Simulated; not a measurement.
# Polymorphs of CsAs

All numbers below come from DFT PBE, scalar-relativistic, plane waves, PAW. All cells share a 420 eV cutoff and Γ-centred k meshes spaced at most about 0.3 Å⁻¹ (about 0.25 or finer for metals, 2π included). No spin polarisation.

Formation energies are uncorrected and refer to the elements' standard structures at the same level.

All energies are static (0 K, no zero-point motion). Only the structures computed here compete, so a lower one can exist. Kohn–Sham gaps at this level usually fall short of measured ones. The reference form of As is held partly by dispersion forces, which this level lacks.

Invented guesses and database cells were relaxed alike, and ends that match in structure were merged. ΔE counts from the first row. Coordination counts As atoms around Cs (those within 1.25 times the shortest such distance or 1.15 times the sum of covalent radii, 1.27 where that leaves under three; a plus sign parts nearer from farther groups; a slash parts the counts of unlike sites). The ends were matched against large subsets of the Crystallography Open Database and the Materials Project, so a missing match doesn't prove that a structure is unreported.

| # | reached from | type and space group | atoms | Å³/atom | coordination | ΔE (meV/atom) | gap on mesh (eV) | in databases |
| --- | --- | --- | --- | --- | --- | --- | --- | --- |
| 1 | a cell as deposited in COD | P-62m (No. 189) | 36 | 40.4 | Cs 7/8/3+6 | 0 | 0.72 | COD |
| 2 | AlRe type (P4/nmm) | P4/nmm (No. 129) | 4 | 42.7 | Cs 1+4 | 316 | 0.00 | no match |
| 3 | LiPt type (P-6m2) distorted into a subgroup, changed on relaxing | P-6m2 (No. 187) | 2 | 35.0 | Cs 6 | 706 | 0.00 | no match |
| 4 | TaTc type (Pm-3m) | caesium chloride, Pm-3m (No. 221) | 2 | 39.6 | Cs 8 | 717 | 0.00 | no match |
| 5 | rock salt type (Fm-3m) | rock salt, Fm-3m (No. 225) | 2 | 49.4 | Cs 6 | 1004 | 0.00 | no match |
| 6 | random cell | P6/mmm (No. 191) | 2 | 40.0 | Cs 2 | 1120 | 0.00 | no match |
| 7 | GdO type (F-43m) | zinc blende, F-43m (No. 216) | 2 | 69.6 | Cs 4 | 1188 | 0.00 | no match |

The lowest: Space group P-62m (No. 189), hexagonal, a = 12.576 Å, c = 10.611 Å. Around Cs on a site of symmetry m lie 4 As at 3.55–3.72 Å, 6 Cs at 3.95–4.30 Å, 4 As at 4.00–4.07 Å and 1 Cs at 4.79 Å; Cs on a second site of symmetry m has 7 As at 3.85–4.20 Å, 6 Cs at 3.95–4.46 Å and 1 Cs at 5.00 Å; around Cs on a site of symmetry 3m lie 3 As at 3.65 Å, 4 Cs at 3.90–3.95 Å, 6 As at 4.32 Å and 3 Cs at 4.79 Å; around Cs on a site of symmetry 3 lie 3 As at 3.67 Å, 1 Cs at 3.85 Å, 6 As at 4.05–4.14 Å and 6 Cs at 4.25–4.46 Å; As on a site of symmetry m is surrounded by 2 As at 2.50 Å, 6 Cs at 3.68–4.05 Å and 2 Cs at 4.32 Å; 3 more sites not described. Its energy over the elements is −0.419 eV/atom. It is a structure that the Crystallography Open Database (COD) lists.

```
Cs As
1.0
    12.57570    0.00000    0.00000
    -6.28785   10.89088    0.00000
     0.00000    0.00000   10.61147
Cs As
18 18
Cartesian
  4.5872 0.0000 3.3322
  3.9943 6.9182 7.2793
  -2.2936 3.9726 3.3322
  4.5872 0.0000 7.2793
  3.9943 6.9182 3.3322
  -2.2936 3.9726 7.2793
  8.7191 0.0000 2.8066
  1.9283 3.3400 7.8049
  -4.3595 7.5509 2.8066
  8.7191 0.0000 7.8049
  1.9283 3.3400 2.8066
  -4.3595 7.5509 7.8049
  0.0000 0.0000 1.9506
  0.0000 0.0000 8.6609
  0.0000 7.2606 1.9257
  0.0000 7.2606 8.6857
  6.2879 3.6303 1.9257
  6.2879 3.6303 8.6857
  -0.7408 3.7813 0.0000
  -2.6427 9.6417 0.0000
  3.3835 8.3587 0.0000
  3.6451 1.2491 0.0000
  9.6714 2.5322 0.0000
  5.5471 7.1095 0.0000
  5.8113 0.0000 0.0000
  3.3822 5.8581 0.0000
  -2.9057 5.0328 0.0000
  1.4327 0.0000 5.3057
  5.5715 9.6501 5.3057
  -0.7163 1.2407 5.3057
  0.6458 5.9752 5.3057
  -1.4361 7.3440 5.3057
  0.7903 8.4625 5.3057
  4.8518 3.5469 5.3057
  7.0781 2.4283 5.3057
  6.9336 4.9157 5.3057
```

The second: Space group P4/nmm (No. 129), tetragonal, a = 3.863 Å, c = 11.456 Å. Cs is surrounded by 1 As at 3.37 Å, 4 As at 3.78 Å and 4 Cs at 3.86 Å; As has 4 As at 2.84 Å, 1 Cs at 3.37 Å and 4 Cs at 3.78 Å. Counting As atoms around Cs, the first has Cs 7/8/3+6 and the second has Cs 1+4. The first holds As–As units of three or more atoms (shortest 2.48 Å); in the second the shortest As–As distance is 2.84 Å, near bonding range too. Cells relaxed within their symmetry can be saddle points.

```yaml
crystal:
  lattice:
    - [3.86321, 0.00000, 0.00000]
    - [0.00000, 3.86321, 0.00000]
    - [0.00000, 0.00000, 11.45577]
  atoms:
    - { symbol: Cs, position: [0.50000, 0.00000, 0.26135] }
    - { symbol: Cs, position: [0.00000, 0.50000, 0.73865] }
    - { symbol: As, position: [0.50000, 0.00000, 0.96676] }
    - { symbol: As, position: [0.00000, 0.50000, 0.03324] }
```

Some structure types and database cells were kept out of the candidates from the start, so a known form may be missing.
